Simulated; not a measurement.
# Settings compared: KRb$_{2}$InF$_{6}$

Run with:

```bash
dft run input.yaml --threads 1 --pin off --max-ram 2560MiB --backend cpu --events-out ev --progress --plain --runs-dir out
```

input.yaml:

```yaml
crystal:
  lattice:
    - [0.0, 4.612592, 4.612592]
    - [4.612592, 0.0, 4.612592]
    - [4.612592, 4.612592, 0.0]
  atoms:
    - { symbol: In, position: [0.0, 0.0, 0.0] }
    - { symbol: K, position: [0.5, 0.5, 0.5] }
    - { symbol: Rb, position: [0.25, 0.25, 0.25] }
    - { symbol: Rb, position: [0.75, 0.75, 0.75] }
    - { symbol: F, position: [0.228, 0.228, 0.772] }
    - { symbol: F, position: [0.772, 0.772, 0.228] }
    - { symbol: F, position: [0.772, 0.228, 0.228] }
    - { symbol: F, position: [0.228, 0.772, 0.772] }
    - { symbol: F, position: [0.228, 0.772, 0.228] }
    - { symbol: F, position: [0.772, 0.228, 0.772] }
  symmetry: { tolerance: 0.0003 }
kpoints:
  mp_grid: { grid: [4, 4, 4], shift: [0, 0, 0] }
magnetization:
  spin_polarized: false
scf:
  occupations: { method: fermi_dirac }
hamiltonian:
  pseudopotentials: { kind: paw }
  xc: pbe
basis:
  ecutwfc: 420
output:
  forces: true
  stress: true
  eigenvalues: true
  write_density: true
  write_potential: true
  elf: true
  volumetric_format: npy
```

Origin of the cell: a database entry, scaled a little.

The smearing width isn't typed, so it takes its default of 0.1 eV.

Output of this run (shortened):

```
SCF iter   1: F=—  HF=-18531.073145 eV  Δρ=3.91e-4  dr2=1.01e-4  defer=8
SCF iter   2: F=—  HF=-18531.074594 eV  Δρ=2.55e-4  dr2=6.21e-5  defer=10
SCF iter   3: F=—  HF=-18531.074955 eV  Δρ=1.12e-4  dr2=1.18e-5  defer=10
SCF iter   4: F=—  HF=-18531.075009 eV  Δρ=4.50e-5  dr2=3.18e-6  defer=10
SCF iter   5: F=—  HF=-18531.075010 eV  Δρ=1.44e-5  dr2=2.86e-7  defer=10
SCF iter   6: F=-18531.075011 eV  HF=-18531.075011 eV  Δρ=1.78e-6  dr2=6.82e-9
SCF 1 converged in 6 iterations: F = -18531.075011 eV  dr2 = 6.82e-9
SCF converged after 6 iterations
Free energy (F): -18531.075011 eV
Harris-Foulkes:  -18531.075011 eV  (|F-HF|=5.14e-9)
Internal energy: -18531.075011 eV  (E = F + TS)
E sigma→0 (E₀):  -18531.075011 eV
Fermi energy:    4.111449 eV
--- Per-component energies (eV) ---
  E_band       = -546.447872
  E_kinetic    = 2125.754532
  E_local      = -7212.792791  (includes V_loc(G=0)·N_el)
  E_nonlocal   = 1171.230998
  E_hartree    = 2667.915693
  E_xc         = -1091.295673
  E_vxc        = -1153.020226  (∫ρ·V_xc dr)
  E_paw        = -11383.074998  (= ΣΔE_a)
  E_vpaw       = -813.461930  (= ΣTr[D̂ρ^β])
  E_aug_tail   = 0.012326  (compensation charges beyond the density's cutoff)
  E_ewald      = -4808.825096
  E_smearing   = -0.000000  (= −TS)
  Σ components = -18531.075011   (vs F -18531.075011, Δ=0.00e0)
--- Forces (eV/Å), atoms counted from 1 ---
  atom   1  In    -0.000000    -0.000000    -0.000000
  atom   2  K      0.000000    -0.000000    -0.000000
  atom   3  Rb    -0.000000    -0.000000    -0.000000
  atom   4  Rb    -0.000000    -0.000000     0.000000
  atom   5  F     -0.000000     0.000000    -0.118994
  atom   6  F      0.000000     0.000000     0.118994
  atom   7  F     -0.118994     0.000000    -0.000000
  atom   8  F      0.118994    -0.000000     0.000000
  atom   9  F     -0.000000    -0.118994    -0.000000
  atom  10  F     -0.000000     0.118994    -0.000000
  max |Σ_I F_I| component: 5.55e-17 eV/Å
--- Stress (GPa, compression-positive) ---
        0.574727      -0.000000      -0.000000
        0.000000       0.574727       0.000000
        0.000000      -0.000000       0.574727
  P = ⅓ Tr σ = 0.5747 GPa (5.747 kbar)
```

The same input was run again with these changes:

1. `crystal.symmetry` { tolerance: 0.0003 } → { detect: false }
2. `kpoints.mp_grid.grid` [4, 4, 4] → [5, 5, 5]
3. `basis.ecutwfc` 420 → "200 eV"
4. `basis.ecutwfc` 420 → "200 eV"; `scf.mixing.preconditioner` default → kerker_dos

| run | end | SCF iterations | P (GPa) | max force component (eV/Å) | gap on mesh (eV) | moment (μB) | ΔE(σ→0) (meV/atom) |
| --- | --- | --- | --- | --- | --- | --- | --- |
| base | converged | 6 | 0.57 | 0.119 | 5.37 | – | 0 |
| 1 | converged | 6 | 0.57 | 0.119 | 5.37 | – | 0.00 |
| 2 | converged | 6 | 0.57 | 0.119 | 5.39 | – | -0.04 |
| 3 | converged | 7 | 4.76 | 1.142 | 5.14 | – | 7389.00 |
| 4 | converged | 9 | 4.76 | 1.142 | 5.14 | – | 7389.00 |

Energies are compared only where functional, datasets, charge and starting cell are the same.

Not properties of the system: run 3 (too coarse or loose: `basis.ecutwfc` = "200 eV"), run 4 (too coarse or loose: `basis.ecutwfc` = "200 eV").

Run 3: the cutoff lies below the datasets' advice.
Run 4: the cutoff lies below the datasets' advice.

The base run ran for 4.2 s on 1 thread of AMD EPYC 7R13 Processor (Zen 3) (shared host), peak memory 0.59 GiB, from the program's own first density.
